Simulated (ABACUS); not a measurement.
Here is an ABACUS 3.10.1 calculation.

INPUT

```
INPUT_PARAMETERS
suffix              Ta2C
calculation         scf
basis_type          pw
pseudo_dir          ./
symmetry            1
dft_functional      pbe
ecutwfc             82
pseudo_rcut         10
nspin               1
nbands              19
ks_solver           dav
smearing_method     fd
smearing_sigma      0.00367493
scf_thr             1e-08
scf_nmax            100
mixing_type         broyden
mixing_beta         0.7
cal_force           1
cal_stress          1
out_chg             1
out_pot             2
out_elf             1
```

Contents of STRU:

```
ATOMIC_SPECIES
Ta 180.9479 Ta.upf
C 12.0110 C.upf

LATTICE_CONSTANT
1.8897261246

LATTICE_VECTORS
3.1059000000 0.0000000000 0.0000000000
-1.5529500000 2.6897883016 0.0000000000
0.0000000000 0.0000000000 4.9464000000

ATOMIC_POSITIONS
Direct

Ta
0.0
2
0.6786540000 0.3414230000 0.7517690000 1 1 1
0.3298610000 0.6662120000 0.2591680000 1 1 1

C
0.0
1
0.0109990000 -0.0004500000 0.0059950000 1 1 1
```

The input KPT:

```
K_POINTS
0
Gamma
10 10 6 0 0 0
```

Potentials or basis: PseudoDojo NC SR 0.4.1 PBE standard, plane waves.

Launch:

```bash
$ OMP_NUM_THREADS=1 mpirun -np 4 abacus > log
```

**Question.** Predict the band gap on the k mesh.

**Answer.** None (metal or under the smearing width).

**Question.** Estimate the largest force.

**Answer.** 0.548 eV/Å.

Stress tensor (GPa, compression positive):
```
3.90 0.03 0.98
0.03 3.78 0.58
0.98 0.58 2.85
```

Caveat: there are fewer bands than atomic start orbitals, so a level may be missed at k points of high symmetry. Spin-orbit coupling is left out, which matters for the levels of Ta.

The PBE single point behind this (3 atoms in its input) took 2.3 min of wall time on 4 MPI ranks of Intel Xeon 6975P-C (Granite Rapids). The host was shared with other jobs.
